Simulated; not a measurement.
Crystal: GaGeTe.

```
CELL_PARAMETERS angstrom
2.03608 1.17553 12.00491
-2.03608 1.17553 12.00491
0.00000 -2.35107 12.00491
ATOMIC_POSITIONS crystal
Te 0.88637 0.88637 0.88637
Te 0.11363 0.11363 0.11363
Ge 0.67776 0.67776 0.67776
Ge 0.32224 0.32224 0.32224
Ga 0.74541 0.74541 0.74541
Ga 0.25459 0.25459 0.25459
```

The cell is a database's computed one.

- Program: an electronic-structure code
- Task: relaxation of cell and atoms
- Functional: RPBE
- Dispersion: D4
- Potentials or basis: built-in PAW
- Cutoff: 420 eV (not typed: the program's choice for these potentials)
- k mesh: 8 × 8 × 8
- Occupations: fermi-dirac, width 0.05 eV
- Spin: no spin polarisation

At the start: volume 28.73 Å³/atom.

Task: How do energy, volume and symmetry change on relaxing?

Result: It ends after 7 steps and the volume is 26.61 Å³/atom (-7.4 %); space group R-3m (No. 166, to 0.05 Å).

The path:
| step | energy change (eV) | largest force (eV/Å) | volume (Å³) |
| --- | --- | --- | --- |
| 1 | 0.0000 | 0.2744 | 172.40 |
| 2 | -0.0693 | 0.3505 | 164.16 |
| 3 | -0.0992 | 0.2930 | 157.53 |
| 4 | -0.1151 | 0.0791 | 161.09 |
| 5 | -0.1179 | 0.0350 | 159.53 |
| 6 | -0.1182 | 0.0012 | 159.69 |
| 7 | -0.1157 | 0.0012 | 159.69 |

Final structure:
```yaml
crystal:
  lattice:
    - [2.01485, 1.16327, 11.35529]
    - [-2.01485, 1.16327, 11.35529]
    - [0.00000, -2.32654, 11.35529]
  atoms:
    - { symbol: Te, position: [0.87882, 0.87882, 0.87882] }
    - { symbol: Te, position: [0.12118, 0.12118, 0.12118] }
    - { symbol: Ge, position: [0.67851, 0.67851, 0.67851] }
    - { symbol: Ge, position: [0.32149, 0.32149, 0.32149] }
    - { symbol: Ga, position: [0.74982, 0.74982, 0.74982] }
    - { symbol: Ga, position: [0.25018, 0.25018, 0.25018] }
```

Caveat: the plane-wave basis is chosen anew once the cell has moved, so the energies of steps on either side of that aren't comparable; the PAW data sets come from PBE, with cores solved anew for the run's functional, which leaves a small shift of forces and pressure.

The RPBE+D4 cell relaxation behind this (6 atoms in its input) took 83 s (wall time) on 2 threads of Intel Xeon 6975P-C (Granite Rapids), with a peak memory of 0.84 GiB. The command was `dft run input.yaml --threads 2 --pin off --max-ram 5632MiB --backend cpu --events-out ev --progress --plain --runs-dir out`. The host was shared, so the time is rough. The program was a development build.
